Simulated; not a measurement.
# CrB2: the effect of Hubbard term

CrB2:

```
CELL_PARAMETERS angstrom
2.97000 0.00000 0.00000
-1.48500 2.57210 0.00000
0.00000 0.00000 3.07000
ATOMIC_POSITIONS crystal
Cr 0.00000 0.00000 0.00000
B 0.66667 0.33333 0.50000
B 0.33333 0.66667 0.50000
```

Alike in all runs:

* Program: an electronic-structure code
* Task: density of states
* Functional: PBEsol
* Potentials or basis: all-electron LAPW, scalar-relativistic
* Cutoff: 295 eV (chosen from the basis error)
* Basis error allowed: 0.002 eV/atom
* k mesh: 10 × 10 × 9
* Occupations: fermi-dirac, width 0.05 eV
* Spin: collinear spin, ferromagnetic start
* Starting moments: [3.0, 0.0, 0.0] μB

**Question.** One run gave: pressure 25.1 GPa; moment 2.99 μB. Which Hubbard term did it use?
A. none
B. Cr d U = 2 eV
C. Cr d U = 6 eV
D. Cr d U = 4 eV
E. Cr d U = 8 eV

**Answer.** C.

| Hubbard term | pressure (GPa) | moment (μB) |
| --- | --- | --- |
| none | -11.4 | 1.15 |
| Cr d U = 2 eV | 0.9 | 2.15 |
| Cr d U = 4 eV | 11.6 | 2.56 |
| Cr d U = 6 eV | 25.1 | 2.99 |
| Cr d U = 8 eV | 36.1 | 3.25 |

Caveats: a cell with one magnetic atom can't hold antiferromagnetic order, which such compounds often take; the magnetic state may not be the lowest (some runs); U is the effective U less J, on atomic orbitals that reach past the spheres (some runs); the U is typed as a test and isn't derived for this compound (some runs); the pressure on the cell as given is tens of GPa (some runs).

Run times: 5 timed runs behind this (inputs of 3 atoms) took 6.6 s to 1.9 min of wall time each (median 70 s), on 4 threads of AMD EPYC 7R43 (Zen 3). Launch command: `dft run input.yaml --threads 4 --pin off --max-ram 12288MiB --backend cpu --events-out ev --progress --plain --runs-dir out`. The hosts were shared, and the program was a development build.
